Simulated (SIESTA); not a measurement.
The system is BaFeO3.

```xyz
5
Lattice="4.0200 0.0000 0.0000 0.0000 4.0200 0.0000 0.0000 0.0000 4.0200" Properties=species:S:1:pos:R:3 pbc="T T T"
Ba    0.0000    0.0000    0.0000
Fe    2.0100    2.0100    2.0100
O     2.0100    0.0000    2.0100
O     0.0000    2.0100    2.0100
O     2.0100    2.0100    0.0000
```

Base run:

| Quantity | Value |
| --- | --- |
| Program | SIESTA 5.4.2 |
| Functional | PBEsol |
| Potentials or basis | PseudoDojo 0.4 standard (PBEsol files) |
| Basis | DZP (energy shift 0.003 Ry; two zetas on semicore shells; d shell added on Ba) |
| Grid cutoff | 800 Ry |
| Energy shift | 0.003 Ry |
| k mesh | 7 × 7 × 7 |
| Occupations | fermi-dirac, width 0.05 eV |
| Spin | collinear spin, ferromagnetic start |
| Starting moments | [0.0, 3.0, 0.0, 0.0, 0.0] μB |

Its results: band gap on the k mesh none (metal or under the smearing width); pressure -10.4 GPa; net moment 3.88 μB per cell; site moments Ba -0.01; Fe +3.25; O +0.21 μB.

**Question.** The run is repeated on the same cell with these changes: k mesh from 7 × 7 × 7 to 5 × 5 × 5; hubbard terms from none to Fe d U = 2 eV. What comes out?

**Answer.** Band gap on the k mesh none (metal or under the smearing width); pressure -7.6 GPa; net moment 4.11 μB per cell; site moments Ba -0.01; Fe +3.68; O +0.15 μB.

Several settings changed at once, so the effect can't be laid on one alone.

Caveats: this set's barium file shifts pressures by up to 1 GPa against other sets; short orbitals over semicore shells can move pressures by several GPa; the basis of atomic orbitals isn't converged, which shifts pressures, moduli and gaps; a cell with one magnetic atom can't hold antiferromagnetic order, which such compounds often take; semilocal functionals often make such compounds metallic where correlation or magnetic order opens a gap, which also shifts bond lengths (some runs).

Time and hardware: of two timed runs behind this (inputs of 5 atoms), the shorter needed 4.2 min of wall time and the longer 4.5 min, on one thread of Arm Neoverse V1 or Arm Neoverse V2. Among them: PBEsol single point, 4.2 min. Launch command: `siesta < BaFeO3.fdf > BaFeO3.out 2>&1`. The hosts were shared with other jobs.
